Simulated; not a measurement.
MnI2: the effect of functional

MnI2:

```
I Mn
1.0
     4.10378    0.00000    0.00000
    -2.05189    3.55398    0.00000
     0.00000    0.00000    6.72783
I Mn
2 1
Direct
  0.66667 0.33333 0.75000
  0.33333 0.66667 0.25000
  0.00000 0.00000 0.00000
```

The cell isn't the ideal one: volume scaled by 0.96.

Alike in all runs:

| Property | Result |
| --- | --- |
| Program | unnamed code |
| Task | single point |
| Potentials or basis | all-electron LAPW, scalar-relativistic |
| Cutoff | 197 eV (chosen from the basis error) |
| Basis error allowed | 0.002 eV/atom |
| k mesh | 7 × 7 × 4 |
| Occupations | fermi-dirac, width 0.05 eV |
| Spin | collinear spin, ferromagnetic start |
| Starting moments | [0.0, 0.0, 4.0] μB |

| functional | gap on the mesh (eV) | pressure (GPa) | largest force (eV/Å) |
| --- | --- | --- | --- |
| LDA | 0.75 | -2.9 | 0.49 |
| PBEsol | 0.98 | -1.3 | 0.36 |
| r2SCAN | ? | ? | ? |

What does the run with functional r2SCAN give?

gap on the mesh 2.00 eV; pressure 0.9 GPa; largest force 0.17 eV/Å.

Caveats: spin-orbit coupling is left out, which moves the levels of the heavy elements; an odd mesh through Γ misses points on the zone boundary, where band edges often lie; the cell's inner coordinates are idealised or old, which leaves forces on the atoms; this functional lacks dispersion, which binds the layers, so the pressure and a relaxed spacing across them are unreliable (some runs).

Runs at the PBE level aren't shown here.

Wall times with 3 atoms in the input: LDA single point, 12 s; PBEsol single point, 15 s; r2SCAN single point, 19 s. They ran on 4 threads of Intel Xeon Platinum 8259CL (Skylake/Cascade Lake). Launch command: `dft run input.yaml --threads 4 --pin off --max-ram 12288MiB --backend cpu --events-out ev --progress --plain --runs-dir out`. The times give a sense of scale, and aren't a controlled comparison. The hosts were shared, so the times are rough. The program was a development build.
